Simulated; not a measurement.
The system is YbS.

```
CELL_PARAMETERS angstrom
0.00000 2.83850 2.83850
2.83850 0.00000 2.83850
2.83850 2.83850 0.00000
ATOMIC_POSITIONS crystal
Yb 0.50000 0.50000 0.50000
S 0.00000 0.00000 0.00000
```

Base run:

* Program: an electronic-structure code
* Functional: PBEsol
* Potentials or basis: built-in PAW
* Cutoff: 420 eV
* Density cutoff: 1680 eV
* k mesh: 8 × 8 × 8
* Occupations: fermi-dirac, width 0.05 eV
* Spin: collinear spin, ferromagnetic start
* Starting moments: [1.0, 0.0] μB
* Hubbard terms: Yb f U = 2 eV

Its results: band gap on the k mesh none (metal or under the smearing width); pressure -4.7 GPa; net moment 0.00 μB per cell.

Problem. The run is repeated on the same cell with these changes: hubbard terms from Yb f U = 2 eV to Yb f U = 3 eV. What comes out?

Solution. Band gap on the k mesh none (metal or under the smearing width); pressure -3.9 GPa; net moment 0.00 μB per cell.

Caveats: the magnetic or orbital state may not be the lowest; spin-orbit coupling is left out, which moves the levels of the heavy elements; the PAW data sets come from PBE, with cores solved anew for the run's functional, which leaves a small shift of forces and pressure; the density of states is complete only up to the lowest level of the last band computed.

Not every run made on this cell is shown here.

Timing: of two timed runs behind this (inputs of 2 atoms), the shorter needed 25 s of wall time and the longer 26 s, on 2 threads of Arm Neoverse V2. Launch command: `dft run input.yaml --threads 2 --pin off --max-ram 5632MiB --backend cpu --events-out ev --progress --plain --runs-dir out`. The hosts were shared with other jobs. The program was a development build.
